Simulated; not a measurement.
**InBi: single point with PBE**

Crystal: InBi.

```
CELL_PARAMETERS angstrom
4.95890 0.00000 0.00000
0.00000 4.95890 0.00000
0.00000 0.00000 4.83960
ATOMIC_POSITIONS crystal
Bi 0.50000 0.00000 0.60820
Bi 0.00000 0.50000 0.39180
In 0.50000 0.50000 0.00000
In 0.00000 0.00000 0.00000
```

| Property | Result |
| --- | --- |
| Program | unnamed code |
| Task | single point |
| Functional | PBE |
| Potentials or basis | built-in PAW |
| Cutoff | 420 eV (not typed: the program's choice for these potentials) |
| k mesh | 6 × 6 × 6 |
| Occupations | gaussian, width 0.025 eV |
| Spin | no spin polarisation |

```
Pressure               : 1.9 GPa
Largest force          : 0.104 eV/Å
Band gap on the k mesh : none (metal or under the smearing width)
```

Forces on the atoms (eV/Å):
```
Bi   0.000  0.000 -0.104
Bi   0.000  0.000  0.104
In   0.000  0.000  0.000
In   0.000  0.000  0.000
```

Stress tensor (GPa, compression positive):
```
1.73 0.00 0.00
0.00 1.73 0.00
0.00 0.00 2.30
```

Levels at points of the mesh, in eV from the Fermi level:
```csv
k point,band 26,band 27,band 28,band 29,band 30,band 31
"(0.00, 0.00, 0.00)",-2.67,-1.98,0.81,1.12,1.12,3.31
"(0.00, 0.00, -0.50)",-1.82,-1.15,-1.15,-0.95,1.05,2.79
"(0.00, -0.50, 0.00)",-1.76,-1.64,-1.64,1.40,1.40,2.89
"(0.00, -0.50, -0.50)",-1.14,-0.81,-0.81,0.01,0.01,1.96
"(-0.50, -0.50, 0.00)",-1.03,0.25,0.25,0.74,0.74,0.84
"(-0.50, -0.50, -0.50)",-4.07,-3.62,-3.62,4.30,4.30,5.86
```

Wall time 4.7 s on 2 threads of Intel(R) Xeon(R) Platinum 8259CL CPU @ 2.50GHz (Skylake/Cascade Lake) (shared host), peak memory 0.5 GiB.

Caveat: spin-orbit coupling is left out, which moves the levels of the heavy elements.
